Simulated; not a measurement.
## Ca₂ZnAs₂H₄O₁₀: ⁴³Ca NMR of the central transition

Cell: a computed structure from the Materials Project (it need not be an observed phase), taken as it stands.

Space group P-1 (No. 2); a = 5.6780, b = 5.9548, c = 7.1303 Å, α = 108.61°, β = 97.23°, γ = 109.64°.

```
site  Wyckoff  site symmetry       x       y       z
  Ca       2i              1  0.1476  0.2942  0.7630
  Zn       1d             -1  0.5000  0.0000  0.0000
  H4       2i              1  0.4248  0.8423  0.3055
  H6       2i              1  0.6575  0.1263  0.3957
  As       2i              1  0.1745  0.3383  0.2475
 O10       2i              1  0.9043  0.2458  0.0496
 O12       2i              1  0.4214  0.0446  0.7278
 O14       2i              1  0.2215  0.6540  0.3860
 O16       2i              1  0.1411  0.1577  0.3928
 O18       2i              1  0.4277  0.3480  0.1321
```

One atom of each set is listed.

Level of theory: DFT, r2SCAN, plane waves and PAW, scalar-relativistic, 500 eV cutoff, Γ-centred 5×5×4 k-points, Fermi–Dirac smearing 0.02 eV.

⁴³Ca has I = 7/2 and Q = -40.80 mb (Pyykkö 2018); at 16.4 T its Larmor frequency is ν₀ = 47.1 MHz. Only the quadrupole interaction is simulated: positions count from each site's isotropic chemical shift, and J coupling is left out, as are shift anisotropy and dipolar coupling, which fast spinning averages.

Question: What does the ⁴³Ca spectrum (fast magic-angle spinning) show for each site?

Answer: 

```tsv
site	first shell	C_Q (MHz)	η	P_Q (MHz)	δ_QIS (ppm)	breadth (kHz)
Ca	8 O at 2.39–2.77 Å	1.99	0.97	2.28	-5.99	0.621
```

δ_QIS = −(ν_Q²/30ν₀²)[I(I+1) − 3/4](1 + η²/3) × 10⁶ ppm with ν_Q = 3|C_Q|/[2I(2I−1)]; it falls as 1/B₀² in ppm, and the breadth as 1/B₀ in kHz.

At this cell the r2SCAN pressure is -7 GPa, so with r2SCAN the cell would shrink if it were relaxed. The entry's cell may itself be off. The largest force is 1.0 eV/Å, so the atoms aren't at the calculated equilibrium and relaxing them would move these values.

Timing: the run behind this (19 atoms in its input) needed 1.7 min on one thread of AMD EPYC 9R14 (Zen 4). Launch command: `dft run input.yaml --threads 1 --pin off --max-ram 2560MiB --backend cpu --events-out ev --progress --plain --runs-dir out`. The host was shared, and the program was a development build.
